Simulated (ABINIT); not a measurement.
Crystal: GaAs.

```xyz
2
Lattice="2.6751 0.0000 0.0000 0.0000 5.2695 0.0000 0.0000 0.0000 2.8221" Properties=species:S:1:pos:R:3 pbc="T T T"
As    0.0000    0.0000    0.0017
Ga    0.0000    2.6347    1.8326
```

Measurements of this composition are mostly on another form, of space group No. 216.

Base run:

| Quantity | Value |
| --- | --- |
| Program | ABINIT 10.8.3 (patched build) |
| Functional | SCAN |
| Potentials or basis | JTH PAW PBE v2.0 |
| Cutoff | 544 eV |
| k mesh | 10 × 5 × 9 |
| Occupations | fermi-dirac, width 0.05 eV |
| Spin | no spin polarisation |

Its results: band gap on the k mesh none (metal or under the smearing width); pressure -3.4 GPa; largest force 0.133 eV/Å.

Question: The run is repeated on the same cell with these changes: functional from SCAN to BLYP. What comes out?

Answer: Band gap on the k mesh none (metal or under the smearing width); pressure 5.7 GPa; largest force 0.091 eV/Å.

Caveats: the PAW data sets were made with another functional, which shifts forces and pressure a little.

Wall time of the runs with 2 atoms in the input: BLYP single point, 62 s; SCAN single point, 3.8 min. They ran on one thread of Arm Neoverse V1. Launch command: `abinit run.abi > log 2>&1`. Each time covers all that its run computed. The hosts were shared with other jobs, which can slow a run.
